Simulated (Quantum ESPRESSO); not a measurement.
# EuS (P1) in Quantum ESPRESSO: convergence with k mesh

Aim: find how far k mesh must go before the results for EuS settle, at PBEsol. This setting moves, with any that are tied to it; all else stays.

All numbers are computed with Quantum ESPRESSO 7.5; they aren't measurements. Logs are shortened: lines on timing, memory, paths and dates and some standing lists are left out, and cuts for length are marked.

### Step 1. The cell of the first run

The typed cell holds 2 atoms: a = 4.212 Å, b = 4.212 Å, c = 4.212 Å, α = 60.00°, β = 60.00°, γ = 60.00°.

The cell isn't the ideal one: atoms moved at random, drawn with an rms of 0.05 Å.

### Step 2. With k mesh 1 × 1 × 1

pw.in

```
&CONTROL
  calculation = 'scf'
  prefix = 'pwscf'
  outdir = './tmp'
  pseudo_dir = './pseudo'
  tprnfor = .true.
  tstress = .true.
  disk_io = 'nowf'
/
&SYSTEM
  ibrav = 0
  nat = 2
  ntyp = 2
  ecutwfc = 55
  ecutrho = 440
  nbnd = 21
  input_dft = 'pbesol'
  occupations = 'smearing'
  smearing = 'mv'
  degauss = 0.00999582
  nspin = 2
  starting_magnetization(1) = 0.4118
  starting_magnetization(2) = 0
/
&ELECTRONS
  conv_thr = 4d-10
  electron_maxstep = 120
  mixing_beta = 0.3
/
ATOMIC_SPECIES
Eu   151.9640 Eu.paw.z_17.atompaw.wentzcovitch.v1.2.upf
S     32.0600 s_pbe_v1.4.uspp.F.UPF
CELL_PARAMETERS angstrom
   0.0000000000    2.9785000000    2.9785000000
   2.9785000000    0.0000000000    2.9785000000
   2.9785000000    2.9785000000    0.0000000000
ATOMIC_POSITIONS crystal
Eu     0.0063140000    0.0007660000    0.0036810000
S      0.5093810000    0.4883540000    0.5050720000
K_POINTS automatic
1 1 1 0 0 0
```

Potentials or basis: SSSP 1.3 efficiency PBE.

On the command line:

```sh
$ OMP_NUM_THREADS=1 pw.x -in pw.in > pw.out
```

It took 8 min on 1 thread of Arm Neoverse V1, shared host.

The calculation hadn't finished when its time ran out.

### Step 3. With k mesh 2 × 2 × 2

pw.in: that of step 2 with these lines changed.

```diff
@@ -40,2 +40,2 @@
 K_POINTS automatic
-1 1 1 0 0 0
+2 2 2 0 0 0
```

Potentials or basis: SSSP 1.3 efficiency PBE.

On the command line:

```sh
$ OMP_NUM_THREADS=1 pw.x -in pw.in > pw.out
```

Run time: 97 s. Hardware: 1 thread of Arm Neoverse V1, shared host; peak memory 0.58 GiB.

Results:

* Free energy: -8971.0513 eV
* Pressure: -5.7 GPa
* Largest force: 0.065 eV/Å
* Band gap on the k mesh: none (metal or under the smearing width)
* Net moment: 7.00 μB per cell
* Absolute moment: 7.19 μB per cell
* Site moments: Eu +6.66; S -0.09 μB
* Valence electrons inside the program's atomic spheres: Eu 14.51; S 5.44

### Step 4. With k mesh 3 × 3 × 3

pw.in: that of step 3 with these lines changed.

```diff
@@ -40,2 +40,2 @@
 K_POINTS automatic
-2 2 2 0 0 0
+3 3 3 0 0 0
```

On the command line:

```sh
$ OMP_NUM_THREADS=1 pw.x -in pw.in > pw.out
```

Run time: 2 min. Hardware: 1 thread of Arm Neoverse V1, shared host; peak memory 0.59 GiB.

Results:

```yaml
Free_energy: -8971.3754 eV
Pressure: -6.5 GPa
Largest_force: 0.109 eV/Å
Band_gap_on_the_k_mesh: none (metal or under the smearing width)
Net_moment: 7.00 μB per cell
Absolute_moment: 7.17 μB per cell
Site_moments: Eu +6.71; S -0.08 μB
Valence_electrons_inside_the_program's_atomic_spheres: Eu 14.54; S 5.40
```

### Step 5. With k mesh 4 × 4 × 4

pw.in: that of step 4 with these lines changed.

```diff
@@ -40,2 +40,2 @@
 K_POINTS automatic
-3 3 3 0 0 0
+4 4 4 0 0 0
```

On the command line:

```sh
$ OMP_NUM_THREADS=1 pw.x -in pw.in > pw.out
```

It took 3.4 min on 1 thread of Arm Neoverse V1, shared host; peak memory 0.62 GiB.

The run converged. Its results:

* Free energy: -8971.4048 eV
* Pressure: -6.5 GPa
* Largest force: 0.131 eV/Å
* Band gap on the k mesh: none (metal or under the smearing width)
* Net moment: 6.90 μB per cell
* Absolute moment: 7.05 μB per cell
* Site moments: Eu +6.69; S -0.07 μB
* Valence electrons inside the program's atomic spheres: Eu 14.54; S 5.40

### Step 6. With k mesh 5 × 5 × 5

pw.in: that of step 5 with these lines changed.

```diff
@@ -40,2 +40,2 @@
 K_POINTS automatic
-4 4 4 0 0 0
+5 5 5 0 0 0
```

Potentials or basis: SSSP 1.3 efficiency PBE.

On the command line:

```sh
$ OMP_NUM_THREADS=1 pw.x -in pw.in > pw.out
```

Run time: 4.5 min. Hardware: 1 thread of Arm Neoverse V1, shared host; peak memory 0.67 GiB.

It converged, with:

```
Free energy                                           : -8971.4047 eV
Pressure                                              : -6.4 GPa
Largest force                                         : 0.127 eV/Å
Band gap on the k mesh                                : none (metal or under the smearing width)
Net moment                                            : 6.95 μB per cell
Absolute moment                                       : 7.10 μB per cell
Site moments                                          : Eu +6.70; S -0.07 μB
Valence electrons inside the program's atomic spheres : Eu 14.55; S 5.40
```

### Step 7. With k mesh 6 × 6 × 6

pw.in: that of step 6 with these lines changed.

```diff
@@ -40,2 +40,2 @@
 K_POINTS automatic
-5 5 5 0 0 0
+6 6 6 0 0 0
```

Potentials or basis: SSSP 1.3 efficiency PBE.

On the command line:

```sh
$ OMP_NUM_THREADS=1 pw.x -in pw.in > pw.out
```

pw.out:

```text
This program is part of the open-source Quantum ESPRESSO suite
     for quantum simulation of materials; please cite
         "P. Giannozzi et al., J. Phys.:Condens. Matter 21 395502 (2009);
         "P. Giannozzi et al., J. Phys.:Condens. Matter 29 465901 (2017);
         "P. Giannozzi et al., J. Chem. Phys. 152 154105 (2020);
     in publications or presentations arising from this work. More details at

     file Eu.paw.z_17.atompaw.wentzcovitch.v1.2.upf: wavefunction(s)  6S 0P 5D 0D 4F 0F renormalized

     IMPORTANT: XC functional enforced from input :
     Exchange-correlation= PBESOL
                           (   1   4  10   8   0   0   0)
     Any further DFT definition will be discarded
     Please, verify this is what you really want

     G-vector sticks info
     --------------------
     sticks:   dense  smooth     PW     G-vecs:    dense   smooth      PW
     Sum        1921     955    295                55657    19603    3215

     Using Slab Decomposition

     bravais-lattice index     =            0
     lattice parameter (alat)  =       7.9600  a.u.
     unit-cell volume          =     356.6313 (a.u.)^3
     number of atoms/cell      =            2
     number of atomic types    =            2
     number of electrons       =        23.00
     number of Kohn-Sham states=           21
     kinetic-energy cutoff     =      55.0000  Ry
     charge density cutoff     =     440.0000  Ry
     scf convergence threshold =      4.0E-10
     mixing beta               =       0.3000
     number of iterations used =            8  plain     mixing
     Exchange-correlation= PBESOL
                           (   1   4  10   8   0   0   0)

     celldm(1)=   7.959971  celldm(2)=   0.000000  celldm(3)=   0.000000
     celldm(4)=   0.000000  celldm(5)=   0.000000  celldm(6)=   0.000000

     crystal axes: (cart. coord. in units of alat)
               a(1) = (   0.000000   0.707107   0.707107 )
               a(2) = (   0.707107   0.000000   0.707107 )
               a(3) = (   0.707107   0.707107   0.000000 )

     reciprocal axes: (cart. coord. in units 2 pi/alat)
               b(1) = ( -0.707107  0.707107  0.707107 )
               b(2) = (  0.707107 -0.707107  0.707107 )
[... 40 lines left out ...]

     No symmetry found

   Cartesian axes

     site n.     atom                  positions (alat units)
         1        Eu     tau(   1) = (   0.0031445   0.0070675   0.0050063  )
         2        S      tau(   2) = (   0.7024583   0.7173266   0.7055052  )

     number of k points=   112  Marzari-Vanderbilt smearing, width (Ry)=  0.0100

     Number of k-points >= 100: set verbosity='high' to print them.

     Dense  grid:    55657 G-vectors     FFT dimensions: (  54,  54,  54)

     Smooth grid:    19603 G-vectors     FFT dimensions: (  40,  40,  40)

     Generating pointlists ...
     new r_m :   0.2885 (alat units)  2.2963 (a.u.) for type    1
     new r_m :   0.2885 (alat units)  2.2963 (a.u.) for type    2

     Initial potential from superposition of free atoms

     starting charge      22.9952, renormalised to      23.0000
     Starting wfcs are   36 randomized atomic wfcs

     Self-consistent Calculation

     iteration #  1     ecut=    55.00 Ry     beta= 0.30
     Davidson diagonalization with overlap
     ethr =  1.00E-02,  avg # of iterations =  3.2

     total energy              =    -659.19777113 Ry
     estimated scf accuracy    <       0.54453868 Ry
[... 200 lines left out ...]
     iteration # 18     ecut=    55.00 Ry     beta= 0.30
     Davidson diagonalization with overlap
     ethr =  1.60E-11,  avg # of iterations =  1.2

     Magnetic moment per site  (integrated on atomic sphere of radius R)
     atom   1 (R=0.288)  charge= 14.5489  magn=  6.7086
     atom   2 (R=0.288)  charge=  5.3987  magn= -0.0703

     End of self-consistent calculation

     Number of k-points >= 100: set verbosity='high' to print the bands.

     the Fermi energy is    10.2155 ev

!    total energy              =    -659.38612333 Ry
     estimated scf accuracy    <          1.3E-10 Ry
     smearing contrib. (-TS)   =       0.00616549 Ry
     internal energy E=F+TS    =    -659.39228882 Ry

     The total energy is F=E-TS. E is the sum of the following terms:
     one-electron contribution =     -87.77615773 Ry
     hartree contribution      =      59.60008977 Ry
     xc contribution           =     -29.49740788 Ry
     ewald contribution        =    -152.10740223 Ry
     one-center paw contrib.   =    -449.61141075 Ry

     total magnetization       =     6.97 Bohr mag/cell
     absolute magnetization    =     7.12 Bohr mag/cell

     convergence has been achieved in  18 iterations

     Forces acting on atoms (cartesian axes, Ry/au):

     atom    1 type  1   force =    -0.00353687    0.00142445   -0.00299504
     atom    2 type  2   force =     0.00353687   -0.00142445    0.00299504

     Total force =     0.006857     Total SCF correction =     0.000005

     Computing stress (Cartesian axis) and pressure

          total   stress  (Ry/bohr**3)                   (kbar)     P=      -62.88
  -0.00042583   0.00000024  -0.00000047          -62.64        0.04       -0.07
   0.00000024  -0.00042942   0.00000020            0.04      -63.17        0.03
  -0.00000047   0.00000020  -0.00042705           -0.07        0.03      -62.82

=------------------------------------------------------------------------------=
   JOB DONE.
=------------------------------------------------------------------------------=
```

Run time: 7.4 min. Hardware: 1 thread of Arm Neoverse V1, shared host; peak memory 0.74 GiB.

What came out:

| Property | Result |
| --- | --- |
| Free energy | -8971.4052 eV |
| Pressure | -6.3 GPa |
| Largest force | 0.125 eV/Å |
| Band gap on the k mesh | none (metal or under the smearing width) |
| Net moment | 6.97 μB per cell |
| Absolute moment | 7.12 μB per cell |
| Site moments | Eu +6.71; S -0.07 μB |
| Valence electrons inside the program's atomic spheres | Eu 14.55; S 5.40 |

### Step 8. The series at a glance

| k mesh | energy less the tightest run, at zero smearing (meV/atom) | pressure (GPa) | largest force (eV/Å) | absolute moment (μB) | SCF cycles | CPU time (s) | peak memory (GiB) |
| --- | --- | --- | --- | --- | --- | --- | --- |
| 1 × 1 × 1 | timed out after 480 s | - | - | - | - | - | - |
| 2 × 2 × 2 | 176.95 | -5.71 | 0.065 | 7.19 | 15 | 97 | 0.58 |
| 3 × 3 × 3 | 14.90 | -6.47 | 0.109 | 7.17 | 16 | 120 | 0.59 |
| 4 × 4 × 4 | 0.20 | -6.53 | 0.131 | 7.05 | 18 | 200 | 0.62 |
| 5 × 5 × 5 | 0.28 | -6.39 | 0.127 | 7.10 | 17 | 270 | 0.67 |
| 6 × 6 × 6 | 0.00 | -6.29 | 0.125 | 7.12 | 18 | 450 | 0.74 |

Against the tightest run, the energy stays within 1 meV/atom from 4 × 4 × 4 on; the largest force stays within 0.005 eV/Å from 5 × 5 × 5 on. Not settled before the last step: the pressure (to 0.1 GPa), the absolute moment (to 0.02 μB). Meshes of other sizes hit other points, so gaps and Fermi surfaces needn't settle smoothly. The tightest run that finished is the yardstick and may itself not be fully converged.

Caveats: the potentials were made for another functional, which shifts forces and pressure; spin-orbit coupling is left out, which moves the levels of the heavy elements; a cell with one magnetic atom can't hold antiferromagnetic order, which such compounds often take; without U or exact exchange the f levels are misplaced, which can close gaps and shift moments and volumes.
